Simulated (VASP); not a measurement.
# VO2 (Pnnm) in VASP: single point with PBE

Aim: the single point of VO2 with PBE.

Everything below comes from runs of VASP 6.6.1. Logs are shortened: lines on timing, memory, paths and dates and some standing lists are left out, and cuts for length are marked.

## Step 1: Starting point

It takes space group Pnnm (No. 58, orthorhombic). The conventional cell has a = 4.479 Å, b = 4.530 Å, c = 3.038 Å, α = 90.00°, β = 90.00°, γ = 90.00°. Around V (site symmetry 2/m) lie 6 O at 1.91 to 1.99 Å. O (site symmetry m) is surrounded by 3 V at 1.91 to 1.99 Å.

The cell is a database's computed one.

## Step 2: Single point, PBE, collinear spin, ferromagnetic start

Contents of INCAR:

```
ALGO = Normal
EDIFF = 1E-6
ENCUT = 520
GGA = PE
ISIF = 2
ISMEAR = -1
ISPIN = 2
LASPH = True
LCHARG = False
LMAXMIX = 4
LORBIT = 11
LREAL = False
LWAVE = False
MAGMOM = 3.5 3.5 0 0 0 0
NELM = 100
PREC = Accurate
SIGMA = 0.05
```

Contents of KPOINTS:

```
k-points
0
Gamma
  6 6 9
```

Contents of POSCAR:

```
VO2
1.0
    4.4787540000      0.0000000000      0.0000000000
    0.0000000000      4.5295120000      0.0000000000
    0.0000000000      0.0000000000      3.0375100000
V O
2 4
Direct
    0.5000000000      0.5000000000      0.0000000000
    0.0000000000      0.0000000000      0.5000000000
    0.7902670000      0.1916740000      0.0000000000
    0.2097330000      0.8083260000      0.0000000000
    0.7097330000      0.6916740000      0.5000000000
    0.2902670000      0.3083260000      0.5000000000
```

Potentials or basis: VASP PAW PBE potentials, release 64 (V_sv, O).

The run is started by

```sh
cat potpaw_PBE.64/V_sv/POTCAR potpaw_PBE.64/O/POTCAR > POTCAR
mpirun -np 1 vasp_std > vasp.out
```

OUTCAR:

```text
EDIFF = 1E-6
   ENCUT = 520
   GGA = PE
   ISIF = 2
   ISMEAR = -1
   ISPIN = 2
   LASPH = True
   LORBIT = 11
   LREAL = False
   NELM = 100
   PREC = Accurate

 ion  position               nearest neighbor table
   1  0.500  0.500  0.000-   3 1.91   4 1.91   5 1.99   6 1.99   5 1.99   6 1.99
   2  0.000  0.000  0.500-   5 1.91   6 1.91   3 1.99   4 1.99   3 1.99   4 1.99
   3  0.790  0.192  0.000-   1 1.91   2 1.99   2 1.99
   4  0.210  0.808  0.000-   1 1.91   2 1.99   2 1.99
   5  0.710  0.692  0.500-   2 1.91   1 1.99   1 1.99
   6  0.290  0.308  0.500-   2 1.91   1 1.99   1 1.99

  LATTYP: Found a simple orthorhombic cell.
 ALAT       =     3.0375100000
 B/A-ratio  =     1.4744820593
 C/A-ratio  =     1.4911924570

  Lattice vectors:

 A1 = (   0.0000000000,   0.0000000000,   3.0375100000)
 A2 = (   4.4787540000,   0.0000000000,   0.0000000000)
 A3 = (   0.0000000000,   4.5295120000,   0.0000000000)

Analysis of symmetry for initial positions (statically):
=====================================================================
 Subroutine PRICEL returns:
 Original cell was already a primitive cell.

 Routine SETGRP: Setting up the symmetry group for a
 simple orthorhombic supercell.

 Subroutine GETGRP returns: Found  8 space group operations
 (whereof  4 operations were pure point group operations)
 out of a pool of  8 trial point group operations.

The static configuration has the point symmetry C_2h.
 The point group associated with its full space group is D_2h.

Analysis of symmetry for dynamics (positions and initial velocities):
=====================================================================
 Subroutine PRICEL returns:
 Original cell was already a primitive cell.

 Routine SETGRP: Setting up the symmetry group for a
 simple orthorhombic supercell.

 Subroutine GETGRP returns: Found  8 space group operations
 (whereof  4 operations were pure point group operations)
 out of a pool of  8 trial point group operations.

The dynamic configuration has the point symmetry C_2h.
 The point group associated with its full space group is D_2h.

Analysis of structural, dynamic, and magnetic symmetry:
=====================================================================
 Subroutine PRICEL returns:
 Original cell was already a primitive cell.

 Routine SETGRP: Setting up the symmetry group for a
 simple orthorhombic supercell.

 Subroutine GETGRP returns: Found  8 space group operations
 (whereof  4 operations were pure point group operations)
 out of a pool of  8 trial point group operations.

The overall configuration has the point symmetry C_2h.
 The point group associated with its full space group is D_2h.

 Subroutine INISYM returns: Found  8 space group operations
 (whereof  4 operations are pure point group operations),
 and found     1 'primitive' translations

----------------------------------------------------------------------------------------

                                     Primitive cell

  volume of cell :      61.6207

  direct lattice vectors                    reciprocal lattice vectors
     4.478754000  0.000000000  0.000000000     0.223276384  0.000000000  0.000000000
     0.000000000  4.529512000  0.000000000     0.000000000  0.220774335  0.000000000
     0.000000000  0.000000000  3.037510000     0.000000000  0.000000000  0.329217023

  length of vectors
     4.478754000  4.529512000  3.037510000     0.223276384  0.220774335  0.329217023

  position of ions in fractional coordinates (direct lattice)
     0.500000000  0.500000000  0.000000000
     0.000000000  0.000000000  0.500000000
     0.790267000  0.191674000  0.000000000
     0.209733000  0.808326000  0.000000000
     0.709733000  0.691674000  0.500000000
     0.290267000  0.308326000  0.500000000

  ion indices of the primitive-cell ions
   primitive index   ion index
                 1           1
                 2           2
                 3           3
                 4           4
                 5           5
                 6           6

----------------------------------------------------------------------------------------

 KPOINTS: k-points

Automatic generation of k-mesh.
 Grid dimensions read from file:
 generate k-points for:    6    6    9

 Generating k-lattice:

  Cartesian coordinates                     Fractional coordinates (reciprocal lattice)
     0.037212731  0.000000000  0.000000000     0.166666667  0.000000000  0.000000000
     0.000000000  0.036795723  0.000000000     0.000000000  0.166666667  0.000000000
     0.000000000  0.000000000  0.036579669     0.000000000  0.000000000  0.111111111

  Length of vectors
     0.037212731  0.036795723  0.036579669

  Shift w.r.t. Gamma in fractional coordinates (k-lattice)
     0.000000000  0.000000000  0.000000000

 Subroutine IBZKPT returns following result:
 ===========================================

 Found     80 irreducible k-points:

 Following reciprocal coordinates:
            Coordinates               Weight
  0.000000  0.000000  0.000000      1.000000
  0.166667  0.000000  0.000000      2.000000
  0.333333  0.000000  0.000000      2.000000
  0.500000  0.000000  0.000000      1.000000
  0.000000  0.166667  0.000000      2.000000
  0.166667  0.166667  0.000000      4.000000
[... 16 lines left out ...]
  0.333333  0.166667  0.111111      8.000000
  0.500000  0.166667  0.111111      4.000000
 [... further k-points ...]
   k-points           NKPTS =     80   k-points in BZ     NKDIM =     80   number of bands    NBANDS=     34
   number of dos      NEDOS =    301   number of ions     NIONS =      6
   total plane-waves  NPLWV =  31104
   dimension x,y,z NGX =    36 NGY =   36 NGZ =   24
   dimension x,y,z NGXF=    72 NGYF=   72 NGZF=   48
   ions per type =               2   4
   NGX,Y,Z   is equivalent  to a cutoff of  13.36, 13.21, 13.14 a.u.
   NGXF,Y,Z  is equivalent  to a cutoff of  26.73, 26.43, 26.27 a.u.
 SYSTEM =  unknown system
   PREC   = accura    normal or accurate (medium, high low for compatibility)
   ISTART =      0    job   : 0-new  1-cont  2-samecut
   ICHARG =      2    charge: 1-file 2-atom 10-const
   ISPIN  =      2    spin polarized calculation?
   LNONCOLLINEAR =      F non collinear calculations
   LSORBIT =      F    spin-orbit coupling
   LASPH  =      T    aspherical Exc in radial PAW
   ENCUT  =  520.0 eV  38.22 Ry    6.18 a.u.   8.33  8.42  5.65*2*pi/ulx,y,z
   NELM   =    100;   NELMIN=  2; NELMDL= -5     # of ELM steps
   EDIFF  = 0.1E-05   stopping-criterion for ELM
   LREAL  =      F    real-space projection
   EDIFFG = 0.1E-04   stopping-criterion for IOM
   NSW    =      0    number of steps for IOM
   IBRION =     -1    ionic relax: 0-MD 1-quasi-New 2-CG
   NFREE  =      0    steps in history (QN), initial steepest desc. (CG)
   ISIF   =      2    stress and relaxation
   ISYM   =      2    0-nonsym 1-usesym 2-fastsym
   POTIM  = 0.5000    time-step for ionic-motion
   TEBEG  =    0.0;   TEEND  =   0.0 temperature during run
   PSTRESS=    0.0 pullay stress
   NELECT =      50.0000    total number of electrons
   NUPDOWN=      -1.0000    fix difference up-down
   EMIN   =  10.00;   EMAX   =-10.00  energy-range for DOS
   EFERMI =   0.00;   METHOD = LEGACY
   ISMEAR =    -1;   SIGMA  =   0.05  broadening in eV -4-tet -1-fermi 0-gaus
   EFERMI_NEDOS =   21; number of points for ismear=-14 and -15
   IALGO  =     38    algorithm
   IMIX   =      4    mixing-type and parameters
     AMIX     =   0.40;   BMIX     =  1.00
     AMIX_MAG =   1.60;   BMIX_MAG =  1.00
  volume/ion in A,a.u.               =      10.27        69.31
  Fermi-wavevector in a.u.,A,eV,Ry     =   1.526943  2.885503 31.722715  2.331554
  Thomas-Fermi vector in A             =   2.634907
   LORBIT       =     11    0 simple, 1 ext, 2 COOP (PROOUT), +10 PAW based schemes
   GGA     = PE    functional components
   LHFCALC =     F    Hartree Fock is set to
   AEXX    =    0.0000 exact exchange contribution
   IVDW    =     0    specifies the selected vdW correction
   LEPSILON=     F    determine dielectric tensor
   LRPA    =     F    only Hartree local field effects (RPA)
 spin polarized calculation
  energy-cutoff  :      520.00
  volume of cell :       61.62
 maximum number of plane-waves:      1678
 NGX is ok and might be reduce to    36
   NGX = 17   NGY = 17   NGZ = 11

 number of electron      49.9999996 magnetization       1.9996626

 Free energy of the ion-electron system (eV)
  ---------------------------------------------------
  ext. energy  EPLUGINS =         0.00000000
  ---------------------------------------------------
  free energy    TOTEN  =       -51.69878005 eV

  energy without entropy =      -51.65597138  energy(sigma->0) =      -51.67737571

 E-fermi :   5.6835     XC(G=0): -11.5612

 val. band max:        5.6796447533   @ k =   0.0000   0.0000   0.1111
 cond. band min:       5.6906396286   @ k =   0.0000   0.1667   0.4444
 fundamental gap:      0.0109948753
 Fermi energy:         5.6834795730

 spin component 1

 k-point     1 :       0.0000    0.0000    0.0000
  band No.  band energies     occupation
      1     -60.3232      1.00000
      2     -60.3146      1.00000
      3     -34.1451      1.00000
      4     -34.1423      1.00000
      5     -34.0927      1.00000
      6     -34.0719      1.00000
[... 26 lines left out ...]
     33       9.5205      0.00000
     34      10.8223      0.00000

 k-point     2 :       0.1667    0.0000    0.0000
  band No.  band energies     occupation
      1     -60.3226      1.00000
      2     -60.3152      1.00000
      3     -34.1403      1.00000
      4     -34.1381      1.00000
      5     -34.0913      1.00000
      6     -34.0733      1.00000
[... 26 lines left out ...]
     33       9.4431      0.00000
     34      10.6690      0.00000
[... 775 lines left out ...]
     33       9.2609      0.00000
     34      10.0679      0.00000

 k-point    24 :       0.5000    0.1667    0.1111
  band No.  band energies     occupation
      1     -60.3172      1.00000
      2     -60.3172      1.00000
      3     -34.1298      1.00000
      4     -34.1298      1.00000
      5     -34.1019      1.00000
      6     -34.1019      1.00000
[... 26 lines left out ...]
     33       9.5013      0.00000
     34       9.5013      0.00000

 [... further k-points ...]

 spin component 2

 k-point     1 :       0.0000    0.0000    0.0000
  band No.  band energies     occupation
      1     -59.1777      1.00000
      2     -59.1685      1.00000
      3     -33.0949      1.00000
      4     -33.0930      1.00000
      5     -32.9387      1.00000
      6     -32.9160      1.00000
[... 26 lines left out ...]
     33      10.0072      0.00000
     34      11.3551      0.00000

 k-point     2 :       0.1667    0.0000    0.0000
  band No.  band energies     occupation
      1     -59.1770      1.00000
      2     -59.1691      1.00000
      3     -33.0930      1.00000
      4     -33.0911      1.00000
      5     -32.9371      1.00000
      6     -32.9175      1.00000
[... 26 lines left out ...]
     33       9.9215      0.00000
     34      11.1969      0.00000
[... 775 lines left out ...]
     33       9.7489      0.00000
     34      10.5835      0.00000

 k-point    24 :       0.5000    0.1667    0.1111
  band No.  band energies     occupation
      1     -59.1713      1.00000
      2     -59.1713      1.00000
      3     -33.0879      1.00000
      4     -33.0879      1.00000
      5     -32.9498      1.00000
      6     -32.9498      1.00000
[... 26 lines left out ...]
     33      10.0187      0.00000
     34      10.0187      0.00000

 [... further k-points ...]

------------------------ aborting loop because EDIFF is reached ----------------------------------------

  FORCE on cell =-STRESS in cart. coord.  units (eV):
  Direction    XX          YY          ZZ          XY          YZ          ZX
  --------------------------------------------------------------------------------------
  -------------------------------------------------------------------------------------
  Total       -0.8193533     -0.5509956     -7.4800868      0.0000000      0.0000000      0.0000000
  in kB      -21.3037197    -14.3262455   -194.4871361      0.0000000      0.0000000      0.0000000
  external PRESSURE =     -76.7057004 kB  Pullay stress =       0.0000000 kB

 VOLUME and BASIS-vectors are now :
 -----------------------------------------------------------------------------
  energy-cutoff  :      520.00
  volume of cell :       61.62
      direct lattice vectors                 reciprocal lattice vectors
     4.478754000  0.000000000  0.000000000     0.223276384  0.000000000  0.000000000
     0.000000000  4.529512000  0.000000000     0.000000000  0.220774335  0.000000000
     0.000000000  0.000000000  3.037510000     0.000000000  0.000000000  0.329217023

 POSITION                                       TOTAL-FORCE (eV/Angst)
 -----------------------------------------------------------------------------------
      2.23938      2.26476      0.00000        -0.000000      0.000000      0.000000
      0.00000      0.00000      1.51876        -0.000000      0.000000      0.000000
      3.53941      0.86819      0.00000         0.241685     -0.125809      0.000000
      0.93934      3.66132      0.00000        -0.241685      0.125809     -0.000000
      3.17872      3.13295      1.51876        -0.241685     -0.125809     -0.000000
      1.30003      1.39657      1.51876         0.241685      0.125809      0.000000
 -----------------------------------------------------------------------------------
    total drift:                                0.000000      0.000000      0.000000

  FREE ENERGIE OF THE ION-ELECTRON SYSTEM (eV)
  ---------------------------------------------------
  free  energy   TOTEN  =       -51.6987800470 eV

  energy  without entropy=      -51.6559713822  energy(sigma->0) =      -51.67737571

 total charge

# of ion       s       p       d       tot
------------------------------------------
    1        2.267   6.299   2.835  11.401
    2        2.267   6.299   2.835  11.401
    3        1.571   3.454   0.000   5.025
    4        1.571   3.454   0.000   5.025
    5        1.571   3.454   0.000   5.025
    6        1.571   3.454   0.000   5.025
--------------------------------------------------
tot         10.818  26.415   5.670  42.903

 magnetization (x)

# of ion       s       p       d       tot
------------------------------------------
    1        0.015   0.012   1.056   1.083
    2        0.015   0.012   1.056   1.083
    3       -0.002  -0.066   0.000  -0.068
    4       -0.002  -0.066   0.000  -0.068
    5       -0.002  -0.066   0.000  -0.068
    6       -0.002  -0.066   0.000  -0.068
--------------------------------------------------
tot          0.022  -0.240   2.113   1.894
```

Run time: 5 min. Hardware: 1 thread of Intel Xeon Platinum 8559C (Emerald Rapids), shared host; peak memory 0.35 GiB.

Results:

| Item | Value |
| --- | --- |
| Free energy | -51.6988 eV |
| Pressure | -7.7 GPa |
| Largest force | 0.272 eV/Å |
| Band gap on the k mesh | none (metal or under the smearing width) |
| Net moment | 2.00 μB per cell |
| Site moments | V +1.08; O -0.07 μB |
| Valence electrons inside the program's atomic spheres | V 11.40; O 5.03 |

Forces in eV/Å, atoms in the order of the input:
```
V    0.000  0.000  0.000
V    0.000  0.000  0.000
O    0.242 -0.126  0.000
O   -0.242  0.126  0.000
O   -0.242 -0.126  0.000
O    0.242  0.126  0.000
```

Levels at points of the mesh, in eV from the Fermi level:
Spin up:
```
           k point  band 23  band 24  band 25  band 26  band 27  band 28  band 29  band 30
(0.00, 0.00, 0.00)    -1.54    -1.10    -0.75    -0.50    -0.35    -0.34    -0.31     1.79
(0.50, 0.00, 0.00)    -1.75    -1.75    -0.15    -0.15     0.39     0.39     0.94     0.94
(0.00, 0.50, 0.00)    -1.85    -1.85    -0.16    -0.16     0.40     0.40     0.93     0.93
(0.50, 0.50, 0.00)    -2.39    -2.39    -0.74    -0.74    -0.30    -0.30     1.34     1.34
```
Spin down:
| k point | band 22 | band 23 | band 24 | band 25 | band 26 | band 27 |
| --- | --- | --- | --- | --- | --- | --- |
| (0.00, 0.00, 0.00) | -1.68 | -1.66 | -1.25 | 0.62 | 0.74 | 0.80 |
| (0.50, 0.00, 0.00) | -3.19 | -1.89 | -1.89 | 1.17 | 1.17 | 1.51 |
| (0.00, 0.50, 0.00) | -3.23 | -1.99 | -1.99 | 1.16 | 1.16 | 1.52 |
| (0.50, 0.50, 0.00) | -2.83 | -2.45 | -2.45 | 0.60 | 0.60 | 0.90 |

Caveat: semilocal functionals often make such compounds metallic where correlation or magnetic order opens a gap, which also shifts bond lengths. With open d or f shells a metallic result of PBE can be an artefact of self-interaction; +U or a hybrid may open a gap.
